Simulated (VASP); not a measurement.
InTe:

```xyz
2
Lattice="0.0000 3.0800 3.0800 3.0800 0.0000 3.0800 3.0800 3.0800 0.0000" Properties=species:S:1:pos:R:3 pbc="T T T"
Te    3.0800    3.0800    3.0800
In    0.0000    0.0000    0.0000
```

- Program: VASP 6.6.1
- Task: relaxation of cell and atoms
- Functional: PBE
- Potentials or basis: VASP PAW PBE potentials, release 64 (Te, In_d)
- Cutoff: 600 eV
- k mesh: 8 × 8 × 8
- Occupations: fermi-dirac, width 0.05 eV
- Spin: no spin polarisation

At the start: pressure 3.2 GPa; volume 29.22 Å³/atom.

How do energy, volume and symmetry change on relaxing?

Over 3 steps the energy falls by 17.4 meV/atom and the volume is 31.13 Å³/atom (+6.6 %); space group Fm-3m (No. 225, to 0.05 Å).

Step by step:
| step | energy change (eV) | largest force (eV/Å) | pressure (GPa) | volume (Å³) |
| --- | --- | --- | --- | --- |
| 1 | 0.0000 | 0.0000 | 3.19 | 58.44 |
| 2 | -0.0322 | 0.0000 | -0.69 | 63.50 |
| 3 | -0.0347 | 0.0000 | 0.03 | 62.27 |

Final structure:
```xyz
2
Lattice="0.0000 3.1459 3.1459 3.1459 0.0000 3.1459 3.1459 3.1459 0.0000" Properties=species:S:1:pos:R:3 pbc="T T T"
Te    3.1459    3.1459    3.1459
In    0.0000    0.0000    0.0000
```

Time and hardware: the PBE cell relaxation behind this (2 atoms in its input) took 76 s (wall time) on one MPI rank of Intel Xeon Platinum 8488C (Sapphire Rapids). Launch command: `mpirun -np 1 vasp_std > vasp.out`. The host was shared with other jobs, which can slow a run.
